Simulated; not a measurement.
Crystal: BaMn2P2.

```xyz
5
Lattice="-2.0185 2.0185 6.5305 2.0185 -2.0185 6.5305 2.0185 2.0185 -6.5305" Properties=species:S:1:pos:R:3 pbc="T T T"
Ba    0.0000    0.0000    0.0000
Mn    2.0185    0.0000    3.2652
Mn    0.0000    2.0185    3.2652
P     0.0000    0.0000    8.3982
P     0.0000    0.0000    4.6628
```

| Property | Result |
| --- | --- |
| Program | unnamed code |
| Task | relaxation of cell and atoms |
| Functional | revPBE |
| Dispersion | D3(BJ) |
| Potentials or basis | built-in PAW |
| Cutoff | 420 eV (not typed: the program's choice for these potentials) |
| k mesh | 9 × 9 × 9 |
| Occupations | fermi-dirac, width 0.05 eV |
| Spin | collinear spin, ferromagnetic start |
| Starting moments | [0.0, 4.0, 4.0, 0.0, 0.0] μB |

At the start: volume 21.29 Å³/atom.

Where does the relaxation end?

It ends after 8 steps and the volume is 17.67 Å³/atom (-17.0 %); space group I4/mmm (No. 139, to 0.05 Å); moment 2.92 μB per cell.

The path:
```tsv
step	energy change (eV)	largest force (eV/Å)	volume (Å³)
1	0.0000	1.2493	106.43
2	-0.8119	1.3559	94.77
3	-0.8750	1.7616	84.07
4	-1.1419	0.3472	89.14
5	-1.1571	0.0258	88.19
6	-1.1574	0.0024	88.27
7	-1.1574	0.0013	88.34
8	-1.1546	0.0009	88.34
```

Final structure:
```xyz
5
Lattice="-1.8696 1.8696 6.3188 1.8696 -1.8696 6.3188 1.8696 1.8696 -6.3188" Properties=species:S:1:pos:R:3 pbc="T T T"
Ba    0.0000    0.0000    0.0000
Mn    1.8696    0.0000    3.1594
Mn    0.0000    1.8696    3.1594
P     0.0000    0.0000    8.2090
P     0.0000    0.0000    4.4285
```

Caveat: the volume moved by over 15 %; the plane-wave basis is chosen anew once the cell has moved, so the energies of steps on either side of that aren't comparable; the volume moved by -17 % from the deposited cell, more than functionals usually miss; only a ferromagnetic start was run, and an antiferromagnetic order may lie lower in energy; the PAW data sets come from PBE, with cores solved anew for the run's functional, which leaves a small shift of forces and pressure.

The revPBE+D3(BJ) cell relaxation behind this (5 atoms in its input) took 5.1 min of wall time on 2 threads of Intel Xeon at 2.5 GHz (Skylake/Cascade Lake), with a peak memory of 0.73 GiB. The command was `dft run input.yaml --threads 2 --pin off --max-ram 5632MiB --backend cpu --events-out ev --progress --plain --runs-dir out`. The host was shared with other jobs. The program was a development build.
